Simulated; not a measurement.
Here is a calculation.

File input.yaml:

```yaml
crystal:
  lattice:
    - [2.671606, 0.0, 0.0]
    - [0.0, 2.671606, 0.0]
    - [0.0, 0.0, 2.131882]
  atoms:
    - { symbol: O, position: [0.5, 0.5, 0.5] }
    - { symbol: Li, position: [0.0, 0.0, 0.0] }
hamiltonian:
  xc:
    exchange: pbe
    correlation: pbe
    exx: { coeff: 0.25, omega: 0.15 }
  pseudopotentials: { kind: paw }
kpoints:
  mp_grid: { grid: [5, 5, 6] }
scf:
  occupations: { method: fermi_dirac, width: 0.05 }
output:
  forces: true
  stress: true
  eigenvalues: true
```

Potentials or basis: built-in PAW.

Launch:

```console
$ dft run input.yaml --threads 2 --pin off --max-ram 5632MiB --backend cpu --events-out ev --progress --plain --runs-dir out
```

Estimate the pressure.

-6.1 GPa.

Stress tensor (GPa, compression positive):
```
  6.41   0.00   0.00
  0.00   6.41   0.00
  0.00   0.00 -31.24
```

Caveat: the k mesh is coarse (spacing up to 0.49 Å⁻¹), so the values aren't converged, least of all with exact exchange; the pressure holds a Pulay correction of +0.6 GPa for the finite cutoff; the PAW data sets come from PBE, with cores solved anew for the run's functional, which leaves a small shift of forces and pressure; the thresholds are loose for stress.

Run time: a run of the calculation behind this (2 atoms in its input) took 4.8 s of wall time on 2 threads of Intel Xeon 6975P-C (Granite Rapids), with a peak memory of 0.56 GiB. The host was shared with other jobs. The program was a development build.
